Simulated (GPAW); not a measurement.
Crystal: KI.

```
I K
1.0
     0.00000    3.53277    3.53277
     3.53277    0.00000    3.53277
     3.53277    3.53277    0.00000
I K
1 1
Cartesian
  3.5328 3.5328 3.5328
  0.0000 0.0000 0.0000
```

```yaml
Program: GPAW 26.7.0
Task: relaxation of cell and atoms
Functional: RPBE
Dispersion: D4
Potentials_or_basis: the program's PAW data sets (release 1.2.1) made for this functional
Cutoff: 600 eV
Basis: pw
k_mesh: 7 × 7 × 7
Occupations: fermi-dirac, width 0.05 eV
Spin: no spin polarisation
```

At the start: pressure 0.6 GPa; volume 44.09 Å³/atom.

Task: How do energy, volume and symmetry change on relaxing?

Result: Over 3 steps the energy falls by 3.8 meV/atom and the volume is 46.18 Å³/atom (+4.7 %); space group Fm-3m (No. 225, to 0.05 Å).

Step by step:
| step | energy change (eV) | largest force (eV/Å) | pressure (GPa) | volume (Å³) |
| --- | --- | --- | --- | --- |
| 1 | 0.0000 | 0.0000 | 0.56 | 88.18 |
| 2 | -0.0010 | 0.0000 | 0.52 | 88.47 |
| 3 | -0.0076 | 0.0000 | 0.03 | 92.35 |

Final structure:
```
I K
1.0
     0.00002    3.58761    3.58761
     3.58761    0.00002    3.58761
     3.58761    3.58761    0.00002
I K
1 1
Direct
  0.50000 0.50000 0.50000
  0.00000 0.00000 0.00000
```

Caveat: the real-space grid changes only in steps as the cell moves.

Timing: the RPBE+D4 cell relaxation behind this (2 atoms in its input) took 1.9 min (wall time) on one thread of Arm Neoverse V1. The host was shared, so the time is rough.
